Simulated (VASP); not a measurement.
# RbCl: restarted molecular dynamics, 2 variants

RbCl, Fm-3m (no. 225), 8 atoms in the cell. PBE, molecular dynamics; PAW potentials Rb_pv, Cl (PBE set).

| Restart from | Temperature at the end (K) | The same without a restart (K) | Potential energy at the end (eV/atom) | The same without a restart (eV/atom) | Electronic steps in the first step after the restart | Time (s) |
|---|---|---|---|---|---|---|
| CONTCAR with velocities, WAVECAR read | 666.0 | 666.0 | -3.27378 | -3.27378 | 4 | 192 |
| CONTCAR with velocities, no WAVECAR | 666.0 | 666.0 | -3.27378 | -3.27378 | 15 | 196 |

Limits: 120 fs of 8 atoms are too short for converged averages.

## Input of the first row

INCAR.step1:
```
  ALGO = Normal
  ANDERSEN_PROB = 0.0
  EDIFF = 1E-6
  ENCUT = 260
  GGA = PE
  IBRION = 0
  ISIF = 2
  ISMEAR = 0
  ISYM = 0
  KPAR = 2
  LASPH = True
  LCHARG = False
  LREAL = Auto
  LWAVE = True
  MDALGO = 1
  NELM = 60
  NELMIN = 4
  NSW = 30
  POTIM = 2.0
  PREC = Normal
  RANDOM_SEED = 960564 0 0
  SIGMA = 0.05
  TEBEG = 1000
```

INCAR.step2, as INCAR.step1 but for:
```
- LWAVE = True
+ LWAVE = False
```

KPOINTS:
```
k-points
0
Monkhorst-Pack
  2 2 2
```

POSCAR.step1:
```
RbCl
1.0
    6.5480000000      0.0000000000      0.0000000000
    0.0000000000      6.5480000000      0.0000000000
    0.0000000000      0.0000000000      6.5480000000
Rb Cl
4 4
Direct
    0.0000000000      0.0000000000      0.0000000000
    0.0000000000      0.5000000000      0.5000000000
    0.5000000000      0.0000000000      0.5000000000
    0.5000000000      0.5000000000      0.0000000000
    0.5000000000      0.0000000000      0.0000000000
    0.5000000000      0.5000000000      0.5000000000
    0.0000000000      0.0000000000      0.5000000000
    0.0000000000      0.5000000000      0.0000000000
```

Commands (each step's output is kept before the next begins):
```
cat potpaw_PBE.64/Rb_pv/POTCAR potpaw_PBE.64/Cl/POTCAR > POTCAR
cp INCAR.step1 INCAR
cp POSCAR.step1 POSCAR
mpirun -np 2 vasp_std > vasp.out
cp CONTCAR POSCAR
cp INCAR.step2 INCAR
mpirun -np 2 vasp_std > vasp.out
```

Changes of the last row against the first:
```
(step 1)
- LWAVE = True
+ LWAVE = False
```

VASP 6.6.1 took 192 s on 2 cores (Intel Xeon Platinum 8259CL @ 2.50GHz (Skylake/Cascade Lake)), a shared host.
